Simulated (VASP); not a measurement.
Here is a VASP 6.6.1 calculation.

INCAR

```
  PREC = Accurate
  ENCUT = 520
  EDIFF = 1E-7
  ISMEAR = -1
  SIGMA = 0.05
  LREAL = F
  LASPH = T
  NELM = 80
  ALGO = Normal
  ISIF = 2
  LWAVE = F
  LCHARG = F
  GGA = PE
  NBANDS = 27
```

KPOINTS

```
regular mesh
0
Gamma
  9 9 3
```

Contents of POSCAR:

```
NbInSe2
1.0
    3.4598176365      0.0000000000      0.0000000000
   -1.7299088183      2.9962899657      0.0000000000
    0.0000000000      0.0000000000      9.3075699500
In Nb Se
1 1 2
Direct
    0.6711300000      0.3337050000     -0.0009850000
    0.0001800000     -0.0012940000      0.4958480000
    0.6573560000      0.3294460000      0.3224560000
    0.6757470000      0.3334930000      0.6846710000
```

Potentials or basis: VASP PAW PBE potentials, release 64 (In_d, Nb_sv, Se).

Launch:

```sh
$ cat potpaw_PBE.64/In_d/POTCAR potpaw_PBE.64/Nb_sv/POTCAR potpaw_PBE.64/Se/POTCAR > POTCAR
$ mpirun -np 1 vasp_std > vasp.out
```

Question: Estimate the band gap on the k mesh.

Answer: None (metal or under the smearing width).

Question: Estimate the pressure.

Answer: 0.0 GPa.

Question: Estimate the largest force.

Answer: 1.479 eV/Å.

Forces in eV/Å, atoms in the order of the input:
```
In   0.000  0.000  0.091
Nb  -0.056 -0.043  1.477
Se   0.193  0.059 -0.550
Se  -0.136 -0.016 -1.018
```

Cost: the PBE single point behind this (4 atoms in its input) took 5.6 min of wall time on one MPI rank of Intel Xeon Platinum 8559C (Emerald Rapids). The host was shared with other jobs.
